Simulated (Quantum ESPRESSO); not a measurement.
PdPt:

```
Pt Pd
1.0
     1.38340    0.79871    4.56037
    -1.38340    0.79871    4.56037
     0.00000   -1.59741    4.56037
Pt Pd
1 1
Direct
  0.50000 0.50000 0.50000
  0.00000 0.00000 0.00000
```

The cell comes from a database or a generator and needn't be the stable form of this composition.

```yaml
Program: Quantum ESPRESSO 7.5
Task: phonons
Functional: PBEsol
Potentials_or_basis: GBRV 1.5 PBEsol
Cutoff: 612 eV
Density_cutoff: 4898 eV
k_mesh: 11 × 11 × 11
Occupations: gaussian, width 0.2 eV
Spin: no spin polarisation
Mixing_beta: 0.5
Most_SCF_iterations: 120
SCF_threshold: 4e-10 Ry
```

The cell and the atoms were relaxed first, to 14.74 Å³/atom (a = 4.772 Å, b = 4.772 Å, c = 4.772 Å, α = 33.50°, β = 33.50°, γ = 33.50°), and the response was taken there.

```
Pt Pd
1.0
     1.37542    0.79410    4.49980
    -1.37542    0.79410    4.49980
     0.00000   -1.58820    4.49980
Pt Pd
1 1
Direct
  0.50000 0.50000 0.50000
  0.00000 0.00000 0.00000
```

Task: Which optical modes does the crystal have at the zone centre, and which show in infrared and Raman spectra?

Result: The optical modes are Eu + A2u. Infrared active: Eu + A2u. None is Raman active.

Optical modes at Γ, degenerate ones joined:
```csv
cm⁻¹,components,symmetry,active in
108,2,Eu,IR
223,1,A2u,IR
```

The PBEsol phonon run behind this took 58 min of wall time on one thread of Arm Neoverse V1. The host was shared with other jobs, which can slow a run.
